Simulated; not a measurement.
# TiRh: how the settings move a single-point run

Aim: see which settings change the result for TiRh, by how much, and at what cost.

Program: an electronic-structure code. Level of theory: reference: DFT, r2SCAN, all-electron LAPW, scalar-relativistic. These are calculated values, not measurements.

1 further run of the same task is left out (it didn't finish).

## 1. The structure to begin with

Symmetry: Cm, No. 8, monoclinic system. Conventional cell: a = 4.226 Å, b = 4.226 Å, c = 3.350 Å, α = 90.00°, β = 90.00°, γ = 90.00°. Ti (site symmetry m) has 1 Rh at 1.73 Å as nearest neighbours. Around Rh (site symmetry m) lie 1 Ti at 1.73 Å.

Structure file:

```
Ti Rh
1.0
     2.98800    0.00000    0.00000
     0.00000    2.98800    0.00000
     0.00000    0.00000    3.35000
Ti Rh
1 1
Direct
  0.41000 0.41000 0.41000
  0.09000 0.09000 0.09000
```

## 2. The reference run

File input.yaml:

```yaml
crystal:
  lattice:
    - [2.988, 0.0, 0.0]
    - [0.0, 2.988, 0.0]
    - [0.0, 0.0, 3.35]
  atoms:
    - { symbol: Ti, position: [0.41, 0.41, 0.41] }
    - { symbol: Rh, position: [0.09, 0.09, 0.09] }
kpoints:
  mp_grid: { grid: [10, 10, 9] }
scf:
  occupations: { method: fermi_dirac, width: 0.05 }
hamiltonian:
  xc: r2scan
  pseudopotentials: { kind: all_electron, lapw: { basis_error: 0.001 } }
output:
  forces: true
  stress: true
  eigenvalues: true
  populations: true
```

Launch:

```console
$ dft run input.yaml --threads 1 --pin off --max-ram 2048MiB --backend cpu --events-out ev --progress --plain --runs-dir out
```

## 3. Changing settings: mp_grid.grid [7, 7, 6], mp_grid.shift [0.5, 0.5, 0.5]

Edit input.yaml of step 2 so:

```diff
@@ -9,3 +9,3 @@
 kpoints:
-  mp_grid: { grid: [10, 10, 9] }
+  mp_grid: { grid: [7, 7, 6], shift: [0.5, 0.5, 0.5] }
 scf:
```

**Question.** What will these runs give? Wanted: for each run, ending; energy change; pressure; gap; force.

As calculated:

```csv
run,ending,energy change,pressure (GPa),gap (eV),force (eV/Å),cycles,time
reference,converged,0,74.8,0.00,17.18,11,98 s
"1: mp_grid.grid [7, 7, 6], mp_grid.shift [0.5, 0.5, 0.5]",converged,-1.8 meV/atom,74.7,0.00,17.08,11,39 s
```

Residual by cycle in the longest SCF loop of each run; runs are numbered as in the table. The quantity is the density residual dr2, in eV.

```csv
cycle,reference,run 1
1,2.95,2.93
2,0.838,0.834
3,0.372,0.37
4,0.0449,0.0453
5,0.0047,0.00486
6,7.9e-4,8.4e-4
7,1.4e-4,1.5e-4
8,9.7e-6,1.0e-5
9,1.0e-6,1.0e-6
10,2.3e-7,2.4e-7
11,1.5e-8,1.5e-8
```

What this shows: Changing the k-point mesh moves the energy by -1.8 meV/atom, and the largest force goes from 17.18 to 17.08 eV/Å. The energy is not variational in the mesh, so the sign tells nothing. Cost: 39 s against 98 s. The structure is not at rest: the sound run finds 75 GPa, so these are no properties of the relaxed crystal. 

Hardware used for the timed runs behind this: one thread of AMD EPYC 9R45 (Zen 5). The hosts were shared, and the program was a development build.
